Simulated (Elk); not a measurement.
SnTe: equation of state with PBE

SnTe:

```
Te Sn
1.0
     0.00000    3.15085    3.15085
     3.15085    0.00000    3.15085
     3.15085    3.15085    0.00000
Te Sn
1 1
Direct
  0.50000 0.50000 0.50000
  0.00000 0.00000 0.00000
```

- Program: Elk 11.2.3 (patched build)
- Task: equation of state
- Functional: PBE
- Potentials or basis: APW+lo converged
- rgkmax: 10
- k mesh: 7 × 7 × 7
- Occupations: fermi-dirac, width 0.05 eV
- Spin: no spin polarisation
- Muffin-tin radii: Te 2.6, Sn 2.6 bohr
- gmaxvr: 20
- lmaxapw: 10
- lmaxo: 8
- nrmtscf: 1.5
- nxlo: 2
- lorbcnd: yes
- nempty: 8
- epspot: 1e-06
- epsengy: 1e-05
- maxscl: 120
- tforce: yes

```yaml
Equilibrium_volume: 32.88 Å³/atom
Bulk_modulus: 40 GPa
Pressure_derivative_of_the_bulk_modulus: 4.6
```

Energy against volume, from the lowest point:
| volume (Å³/atom) | energy (meV/atom) |
| --- | --- |
| 29.404 | 56.04 |
| 30.030 | 36.10 |
| 30.656 | 21.09 |
| 31.281 | 10.29 |
| 31.907 | 3.51 |
| 32.532 | 0.16 |
| 33.158 | 0.00 |

All runs of the series together: 2.3 min on 4 threads of Arm Neoverse V2, with other jobs on the host.

 PBE usually gives volumes a little too large and moduli too small.
